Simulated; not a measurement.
The system is EuMn2P2.

```
Eu Mn P
1.0
     4.14300    0.00000    0.00000
    -2.07150    3.58794    0.00000
     0.00000    0.00000    7.03400
Eu Mn P
1 2 2
Direct
  0.00000 0.00000 0.00000
  0.66667 0.33333 0.38000
  0.33333 0.66667 0.62000
  0.66667 0.33333 0.74000
  0.33333 0.66667 0.26000
```

Base run:

```yaml
Program: an electronic-structure code
Functional: PBEsol
Potentials_or_basis: built-in PAW
Cutoff: 420 eV
Density_cutoff: 1680 eV
k_mesh: 8 × 8 × 4
Occupations: fermi-dirac, width 0.05 eV
Spin: collinear spin, ferromagnetic start
Starting_moments: "[7.0, 4.0, 4.0, 0.0, 0.0] μB"
Hubbard_terms: Eu f U = 6 eV, Mn d U = 6 eV
```

Its results: band gap on the k mesh none (metal or under the smearing width); pressure 4.3 GPa; net moment 16.91 μB per cell; site moments Eu +6.90; Mn +4.40; P -0.04 μB; largest force 0.685 eV/Å.

The run is repeated on the same cell with these changes: hubbard terms from Eu f U = 6 eV, Mn d U = 6 eV to Eu f U = 2 eV, Mn d U = 2 eV. What comes out?

Band gap on the k mesh none (metal or under the smearing width); pressure -2.2 GPa; net moment 16.21 μB per cell; site moments Eu +6.80; Mn +4.12; P -0.02 μB; largest force 0.407 eV/Å.

Caveats: the magnetic or orbital state may not be the lowest; spin-orbit coupling is left out, which moves the levels of the heavy elements; only a ferromagnetic start was run, and an antiferromagnetic order may lie lower in energy; the PAW data sets come from PBE, with cores solved anew for the run's functional, which leaves a small shift of forces and pressure.

Not every run made on this cell is shown here.

Of two timed runs behind this (PBEsol+U band structure; inputs of 5 atoms), the shorter took 15 s of wall time and the longer 16 s, on 2 threads of Intel Xeon 6975P-C (Granite Rapids). Launch command: `dft run input.yaml --threads 2 --pin off --max-ram 5632MiB --backend cpu --events-out ev --progress --plain --runs-dir out`. The hosts were shared, so the times are rough. The program was a development build.
